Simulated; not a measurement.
A run of the program is set up as follows.

input.yaml

```yaml
crystal:
  lattice:
    - [2.992518, -3.466929, 0.0]
    - [2.992518, 3.466929, 0.0]
    - [0.0, 0.0, 5.798157]
  atoms:
    - { symbol: Hg, position: [0.649888, 0.352211, 0.249623] }
    - { symbol: Hg, position: [0.340301, 0.657659, 0.754835] }
    - { symbol: Te, position: [0.217192, 0.786952, 0.256025] }
    - { symbol: Te, position: [0.792227, 0.226568, 0.752987] }
kpoints:
  mp_grid: { grid: [6, 6, 5] }
scf:
  occupations: { method: fermi_dirac, width: 0.05 }
hamiltonian:
  xc: pbesol
  pseudopotentials: { kind: all_electron, lapw: { basis_error: 0.001 } }
output:
  forces: true
  stress: true
  eigenvalues: true
  populations: true
```

Potentials or basis: all-electron LAPW, scalar-relativistic.

Command:

```sh
$ dft run input.yaml --threads 2 --pin off --max-ram 8192MiB --backend cpu --events-out ev --progress --plain --runs-dir out
```

(1) What does it give for the Loewdin charges?

(2) Predict the pressure.

(3) Predict the band gap on the k mesh.

Answers

(1) Hg +0.83; Te -0.61, -0.62 e.

(2) -3.3 GPa.

(3) none (metal or under the smearing width).

The PBEsol single point behind this (4 atoms in its input) took 2 min on 2 threads of Arm Neoverse V2, with a peak memory of 1 GiB. The host was shared, and the program was a development build.
